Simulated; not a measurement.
**La2S3: what a change does to the field gradients**

Base: a COD entry, its atoms then relaxed with r2SCAN in this cell.

```
La S
1.0
     7.66000    0.00000    0.00000
     0.00000    4.22000    0.00000
     0.00000    0.00000   15.95000
La S
8 12
Cartesian
  1.1313 1.0550 3.2683
  2.6987 3.1650 11.2433
  4.9613 1.0550 4.7067
  6.5287 3.1650 12.6817
  5.8517 1.0550 8.6784
  5.6383 3.1650 0.7034
  2.0217 1.0550 15.2466
  1.8083 3.1650 7.2716
  0.1058 1.0550 6.2328
  3.7242 3.1650 14.2078
  3.9358 1.0550 1.7422
  7.5542 3.1650 9.7172
  1.1209 1.0550 12.4435
  2.7091 3.1650 4.4685
  4.9509 1.0550 11.4815
  6.5391 3.1650 3.5065
  2.8404 1.0550 9.0407
  0.9896 3.1650 1.0657
  6.6704 1.0550 14.8843
  4.8196 3.1650 6.9093
```

Atoms are numbered from 1 in the order listed; like atoms form one site, named after its first atom.

Level of theory: DFT, r2SCAN, plane waves and PAW, scalar-relativistic, 500 eV cutoff, Γ-centred 4×7×2 k-points, Fermi–Dirac smearing 0.02 eV.

**Question.** Variant: atom 2 (La) moved by 0.05 Å along (0.008, 0.041, 0.028) Å. What happens to the gradients (10²¹ V/m²)?

**Answer.** 

```tsv
site	atoms	V_zz base	η base	V_zz variant	η variant
La2	2	-7.58	0.48	-7.40	0.49
La4	4	-7.58	0.48	-7.58	0.50
La5	5	-4.95	0.43	-4.95	0.45
La6	6	-4.95	0.43	-4.98	0.44
La7	7	-4.95	0.43	-4.91	0.41
La8	8	-4.95	0.43	-5.02	0.44
S9	9	-3.73	0.20	-3.74	0.20
S10	10	-3.73	0.20	-3.67	0.18
S12	12	-3.73	0.20	-3.75	0.23
S13	13	3.38	0.76	3.39	0.78
S15	15	3.38	0.76	3.40	0.75
S17	17	-2.32	0.98	-2.39	0.88
S18	18	-2.32	0.98	-2.32	0.97
S19	19	-2.32	0.98	-2.30	0.99
```

The largest change of V_zz is on La2, from -7.58 to -7.40. In per cent, |V_zz| changes by -2 to +1 on La, -2 to +3 on S (all sites that start above 0.5). The table leaves out 6 of the 20 sites, with |V_zz| up to 7.59; their tensors move by 0.02 at most along any direction. The statements above cover all sites. The number of symmetry-distinct sites goes from 5 to 20.

Without spin–orbit coupling (the program notes it for La) the gradients can shift by some per cent, and by up to a factor of two, as the program warns.

Of two timed runs behind this (inputs of 20 atoms), the shorter needed 48 s of wall time and the longer 89 s, on 4 threads of AMD EPYC 9R45 (Zen 5). Launch command: `dft run input.yaml --threads 4 --pin off --max-ram 8192MiB --backend cpu --events-out ev --progress --plain --runs-dir out`. The hosts were shared, and the program was a development build.
